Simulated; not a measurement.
CsNbWO₆ (Imma) from a database of computed structures at its r2SCAN geometry, run in a plane-wave code at 2 levels of theory. Spin-unpolarised throughout; all numbers are computed.

The r2SCAN input:
```yaml
crystal:
  lattice:
    - [-3.6554910919, 3.6918997224, 5.2080368507]
    - [3.6554910919, -3.6918997224, 5.2080368507]
    - [3.6554910919, 3.6918997224, -5.2080368507]
  atoms:
    - { symbol: Cs, position: [0.1225583508, 0.8725583508, 0.25] }
    - { symbol: Cs, position: [0.8774416492, 0.1274416492, 0.75] }
    - { symbol: Nb, position: [0.0, 0.5, 0.5] }
    - { symbol: Nb, position: [0.5, 0.5, 0.0] }
    - { symbol: W, position: [0.5, 0.5, 0.5] }
    - { symbol: W, position: [0.5, 0.0, 0.0] }
    - { symbol: O, position: [0.5574726995, 0.8074726995, 0.75] }
    - { symbol: O, position: [0.1873188455, 0.4373188455, 0.75] }
    - { symbol: O, position: [0.5588426867, 0.8171546974, 0.1206272793] }
    - { symbol: O, position: [0.196527418, 0.4382154074, 0.3793727207] }
    - { symbol: O, position: [0.196527418, 0.8171546974, 0.7583120107] }
    - { symbol: O, position: [0.5588426867, 0.4382154074, 0.7416879893] }
    - { symbol: O, position: [0.4425273005, 0.1925273005, 0.25] }
    - { symbol: O, position: [0.8126811545, 0.5626811545, 0.25] }
    - { symbol: O, position: [0.4411573133, 0.1828453026, 0.8793727207] }
    - { symbol: O, position: [0.803472582, 0.5617845926, 0.6206272793] }
    - { symbol: O, position: [0.803472582, 0.1828453026, 0.2416879893] }
    - { symbol: O, position: [0.4411573133, 0.5617845926, 0.2583120107] }
kpoints:
  mp_grid: { grid: [6, 6, 6] }
  band_path:
    path:
      - [0.0, 0.0, 0.0]
      - [0.5, 0.5, -0.5]
      - [0.3731638827, 0.6268361173, -0.3731638827]
      - [-0.3731638827, 0.3731638827, 0.3731638827]
      - [0.3756295212, -0.3756295212, 0.3756295212]
      - [0.6243704788, 0.3756295212, -0.3756295212]
      - [0.0, 0.5, 0.0]
      - [0.25, 0.25, 0.25]
      - [0.5, 0.0, 0.0]
      - [0.333333, -0.34375, 0.34375]
      - [0.0, 0.3333333333, 0.3333333333]
    npoints: 1
hamiltonian:
  xc: r2scan
scf:
  occupations: { method: fixed }
  n_extra_bands: 8
output:
  forces: true
  stress: true
  eigenvalues: true
  write_density: true
  write_potential: true
  elf: true
  volumetric_format: npy
```

Main results, then, where recorded, the levels near the gap in eV from the Fermi energy (columns number the bands from 0), one row a point of the path (Γ, X, F₂, Σ₀, Y₀, U₀, R, W, S, (1/3, -0.344, 0.344), (0, 1/3, 1/3)):
```
Crystal: 18 atoms, lattice volume = 281.145 Å³
Symmetry: 8 space group operations
Space group: Imma (ITA 74)
```
```
Basis set: ecut = 500 eV, 7167 PW (Γ)
k-points: 46 of 216
SCF converged after 9 iterations
Free energy (F): -48132.951095 eV
Fermi energy:    6.170065 eV
--- Forces (eV/Å), atoms counted from 1 ---
  atom   1  Cs      0.00000      0.00000      0.00081
  atom   2  Cs      0.00000      0.00000    -0.00081
  atom   3  Nb      0.00000      0.00000      0.00000
  atom   4  Nb      0.00000      0.00000      0.00000
  atom   5  W       0.00000      0.00000      0.00000
  atom   6  W       0.00000      0.00000      0.00000
  atom   7  O       0.00000      0.00000    -0.00191
  atom   8  O       0.00000      0.00000    -0.00180
  atom   9  O       0.00026     0.00000    -0.00132
  atom  10  O     -0.00026      0.00000    -0.00132
  atom  11  O       0.00026      0.00000    -0.00132
  atom  12  O     -0.00026     0.00000    -0.00132
  atom  13  O       0.00000      0.00000      0.00191
  atom  14  O       0.00000      0.00000      0.00180
  atom  15  O     -0.00026      0.00000      0.00132
  atom  16  O       0.00026     0.00000      0.00132
  atom  17  O     -0.00026     0.00000      0.00132
  atom  18  O       0.00026      0.00000      0.00132
--- Stress (GPa, compression-positive) ---
       -0.001092       0.000000       0.000000
        0.000000       0.013786       0.000000
        0.000000       0.000000       0.007479
  P = ⅓ Tr σ = 0.0067 GPa (0.067 kbar)
```
```tsv
band_67	band_68	band_69	band_70	band_71	band_72	band_73	band_74
-0.762	-0.733	-0.502	-0.480	-0.364	3.136	3.187	3.312
-0.406	-0.316	-0.200	-0.156	-0.053	3.345	3.509	3.938
-0.457	-0.321	-0.268	-0.220	-0.077	3.320	3.427	3.956
-0.457	-0.321	-0.268	-0.220	-0.077	3.320	3.427	3.956
-0.445	-0.412	-0.338	-0.171	-0.011	3.377	3.493	3.780
-0.445	-0.412	-0.338	-0.171	-0.011	3.377	3.493	3.780
-0.428	-0.397	-0.344	-0.294	-0.129	3.519	3.582	3.665
-0.499	-0.397	-0.397	-0.067	-0.067	3.452	3.452	3.789
-0.396	-0.235	-0.182	-0.169	-0.133	3.294	3.451	3.472
-0.473	-0.436	-0.420	-0.120	0.000	3.389	3.492	3.725
-0.466	-0.400	-0.339	-0.170	-0.035	3.359	3.568	3.738
```

r2SCAN gives an indirect gap of 3.14 eV, from k = (1/3, -0.344, 0.344) to Γ; the least direct gap is 3.39 eV at Y₀.

PBE0. Against the first input these blocks differ (the band path and keys that only write files left aside):
```yaml
kpoints:
  mp_grid: { grid: [4, 4, 4] }
hamiltonian:
  xc: pbe0
```

```
Basis set: ecut = 420 eV, 5561 PW (Γ)
k-points: 18 of 64
Exchange kernel: α = 0.2500, full range, Wigner–Seitz truncation, v(0) = 23803.9929 eV·Å³, q-mesh 4×4×4
hybrid outer 1: dexx = +1.269e-1 eV, tail = 2.29e-4 eV
hybrid outer 2: dexx = +1.407e-5 eV, tail = 6.06e-8 eV, Δε = 7.49e-3 eV, ΔF = 1.37e-2 eV/Å
hybrid outer 3: dexx = +4.706e-9 eV, tail = 3.82e-9 eV, Δε = 9.38e-5 eV, ΔF = 6.99e-5 eV/Å
hybrid SCF converged: 3 outer / 18 inner (+4 warm-up)
Free energy (F): -48045.034925 eV
Fermi energy:    5.029114 eV
--- Forces (eV/Å), atoms counted from 1 ---
  atom   1  Cs      0.00000      0.00000    -0.00474
  atom   2  Cs      0.00000      0.00000      0.00474
  atom   3  Nb      0.00000      0.00000      0.00000
  atom   4  Nb      0.00000      0.00000      0.00000
  atom   5  W       0.00000      0.00000      0.00000
  atom   6  W       0.00000      0.00000      0.00000
  atom   7  O       0.00000      0.00000    -0.13483
  atom   8  O       0.00000      0.00000      0.19531
  atom   9  O     -0.08743    -0.14872      0.04718
  atom  10  O       0.08743      0.14872      0.04718
  atom  11  O     -0.08743      0.14872      0.04718
  atom  12  O       0.08743    -0.14872      0.04718
  atom  13  O       0.00000      0.00000      0.13483
  atom  14  O       0.00000      0.00000    -0.19531
  atom  15  O       0.08743      0.14872    -0.04718
  atom  16  O     -0.08743    -0.14872    -0.04718
  atom  17  O       0.08743    -0.14872    -0.04718
  atom  18  O     -0.08743      0.14872    -0.04718
--- Stress (GPa, compression-positive) ---
       -1.684219       0.000000       0.000000
        0.000000      -2.249304       0.000000
        0.000000       0.000000      -1.985408
  P = ⅓ Tr σ = -1.9730 GPa (-19.730 kbar)
```
```tsv
band_67	band_68	band_69	band_70	band_71	band_72	band_73	band_74
-0.715	-0.661	-0.437	-0.423	-0.338	4.885	4.943	5.089
-0.335	-0.296	-0.175	-0.089	0.000	5.114	5.307	5.747
-0.423	-0.286	-0.246	-0.172	-0.019	5.089	5.216	5.764
-0.423	-0.286	-0.246	-0.172	-0.019	5.089	5.216	5.764
-0.383	-0.361	-0.304	-0.135	0.041	5.146	5.286	5.580
-0.383	-0.361	-0.304	-0.135	0.041	5.146	5.286	5.580
-0.380	-0.350	-0.287	-0.255	-0.090	5.306	5.377	5.460
-0.457	-0.366	-0.366	-0.020	-0.020	5.236	5.236	5.590
-0.326	-0.204	-0.135	-0.134	-0.059	5.059	5.241	5.254
-0.433	-0.408	-0.369	-0.086	0.053	5.159	5.284	5.521
-0.429	-0.377	-0.297	-0.120	0.017	5.134	5.362	5.534
```

With PBE0 the valence top lies at k = (1/3, -0.344, 0.344) and the conduction bottom at Γ, 4.83 eV higher; the smallest vertical gap, at Y₀, is 5.10 eV. With the atoms held, the mean pressure is -2.0 GPa (compression positive). (The program warns that its thresholds are loose for a hybrid's stress.)

The hybrids run on coarser meshes, which limits their stresses and small splittings of levels.

Totals of different functionals can't be compared.

No spin-orbit coupling is included; it can move band edges with weight on the heavy atoms by tenths of an eV.

Wall-clock times with 18 atoms in the input: PBE relaxation, 42 s; r2SCAN single point, 43 s; PBE band structure, 46 s; r2SCAN relaxation, 63 s; PBE0 single point, 3.3 min. They ran on one NVIDIA H100 GPU, with 4 threads of AMD EPYC 7R13 (Zen 3). Each time covers all that its run computed. The hosts were shared, and the program was a development build.
